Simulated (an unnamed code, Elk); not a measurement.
**LiCl: functional and spin–orbit coupling in an all-electron code**

```
Li Cl
1.0
     0.00000    2.56476    2.56476
     2.56476    0.00000    2.56476
     2.56476    2.56476    0.00000
Li Cl
1 1
Direct
  0.00000 0.00000 0.00000
  0.50000 0.50000 0.50000
```

Atoms are numbered in the order listed.

The cell is COD entry 1011314, as deposited and not checked against the literature; nothing was relaxed. It is an old determination, and later ones may differ.

All numbers below come from DFT, PBE, all-electron APW+lo, Dirac cores, scalar-relativistic bands in Elk 11.2.3 with local patches.

Sampling and basis: a Γ-centred 9×9×9 k mesh, Fermi–Dirac smearing of 0.0272 eV, R·Kmax = 8 on the mean sphere radius, lmax = 10, no spin polarisation; Elk's stock basis has no local orbital for empty d or f shells, so empty levels can lie too high; the unnamed code's LAPW agrees with Elk's plain run of this crystal within 0.15 eV in the gap (where the two part, Elk's levels and gaps are left out).

Sphere radii are held at Li 1.80, Cl 2.20 bohr in all runs.

| run | gap on the k mesh (eV) | sphere charge Li1 (e) | sphere charge Cl2 (e) |
| --- | --- | --- | --- |
| base (PBE) | 6.35 | 2.100 | 15.724 |
| functional AM05 | 6.31 | 2.098 | 15.713 |
| functional LDA | ? | 2.104 | 15.684 |
| spin-orbit coupling on | 6.30 | 2.100 | 15.724 |
| TB-mBJ exchange potential | ? | ? | 15.900 |

Problem. Give the missing entry: row "TB-mBJ exchange potential", column "gap on the k mesh (eV)".

Solution. 8.53.

Problem. What belongs in the row "functional LDA", column "gap on the k mesh (eV)"?

Solution. 5.99.

Problem. Fill in "sphere charge Li1 (e)" for the row "TB-mBJ exchange potential".

Solution. 2.065.

TB-mBJ is a potential without an energy functional, made for band gaps.

Wall time with 2 atoms in the input: unnamed code, 3.5 s, on one thread (processor not recorded). Time covers all that its run computed. The unnamed code was a development build.
